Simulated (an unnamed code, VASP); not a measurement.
# CoO2 in VASP and in the unnamed code

INCAR

```
  ALGO = Normal
  EDIFF = 1E-6
  ENCUT = 520
  GGA = PE
  ISIF = 2
  ISMEAR = 0
  ISPIN = 2
  IVDW = 12
  LASPH = T
  LCHARG = F
  LMAXMIX = 4
  LORBIT = 11
  LREAL = F
  LWAVE = F
  MAGMOM = 3 0 0
  NBANDS = 22
  NELM = 150
  PREC = Accurate
  SIGMA = 0.1
```

The input KPOINTS:

```
k-points
0
Gamma
  8 8 2
```

Contents of POSCAR:

```
CoO2
1.0
    2.4118435599     -1.3875259353      0.0000000000
    2.4118435599      1.3875259353      0.0000000000
   -1.5885917933      0.0000000000      8.3478301002
Co O
1 2
Direct
    0.0000000000      0.0000000000      0.0000000000
    0.6299362400      0.6299362400      0.8878767600
    0.3700637600      0.3700637600      0.1121232400
```

Input for the unnamed code:

```yaml
crystal:
  lattice:
    - [2.4118435599, -1.3875259353, 0.0]
    - [2.4118435599, 1.3875259353, 0.0]
    - [-1.5885917933, 0.0, 8.3478301002]
  atoms:
    - { symbol: Co, position: [0.0, 0.0, 0.0], spin: 3.0 }
    - { symbol: O, position: [0.62993624, 0.62993624, 0.88787676] }
    - { symbol: O, position: [0.37006376, 0.37006376, 0.11212324] }
basis:
  ecutwfc: 420
kpoints:
  mp_grid: { grid: [8, 8, 2] }
hamiltonian:
  xc: pbe
  dispersion: d3bj
scf:
  occupations: { method: gaussian, width: 0.1 }
  lower_state_search: "off"
output:
  forces: true
  stress: true
  eigenvalues: true
  populations: true
magnetization:
  spin_polarized: true
```

The cell comes from a database or a generator and needn't be the stable form of this composition.

Alike in both runs: task single point; functional PBE; dispersion D3(BJ); k mesh 8 × 8 × 2; occupations gaussian, width 0.1 eV; collinear spin.

```csv
,VASP,unnamed code
version,VASP 6.6.1,unnamed code
potentials or method,"VASP PAW PBE potentials, release 64 (Co, O)","scalar-relativistic, plane waves, PAW"
plane-wave cutoff (eV),520,420
valence electrons in the cell,21,29
```

VASP gave:

```
gap on the k mesh at the Fermi level (eV)                     : none
pressure (GPa)                                                : 2.6
largest component of the traceless stress (GPa)               : 1.20
rms of the force components (eV/Å)                            : 0.146
net moment per atom (μB)                                      : 0.33
size of the moment on the site where the two differ most (μB) : 0.76
```

Q: Estimate the unnamed code's values.

A: gap on the k mesh at the Fermi level (eV): none; pressure (GPa): 2.5; largest component of the traceless stress (GPa): 1.12; rms of the force components (eV/Å): 0.138; net moment per atom (μB): 0.33; size of the moment on the site where the two differ most (μB): 0.72.

Site moments also hang on the region over which each program counts them. Atom by atom the forces differ by 0.008 eV/Å (rms over components). A gap of «none» marks a metal or a gap that the smearing closes. The functional is the same, so the differences come from potentials, cutoffs and numerics. The two sets of potentials don't hold the same shells in valence.

Caveats: the k mesh is coarse (spacing up to 0.38 Å⁻¹), so the values aren't converged; a cell with one magnetic atom can't hold antiferromagnetic order, which such compounds often take; semilocal functionals often make such compounds metallic where correlation or magnetic order opens a gap, which also shifts bond lengths; pairwise dispersion overbinds metals, which lowers pressure and volume. With open d or f shells a metallic result of PBE can be an artefact of self-interaction; +U or a hybrid may open a gap.

Run times:

|  | VASP | unnamed code |
| --- | --- | --- |
| wall time | not given | 14 s |
| run on | 1 core | 1 thread |
| processor | Intel Xeon Platinum 8488C (Sapphire Rapids) | Intel Xeon Platinum 8259CL (Skylake/Cascade Lake) |
| launch command | `mpirun -np 1 vasp_std > vasp.out` | `dft run input.yaml --threads 1 --pin off --max-ram 2560MiB --backend cpu --events-out ev --progress --plain --runs-dir out` |

Each time is that of a single run on a host shared with other jobs, which can slow it. A time includes anything else that the run computed. The unnamed code was a development build. These times show the scale of the cost.
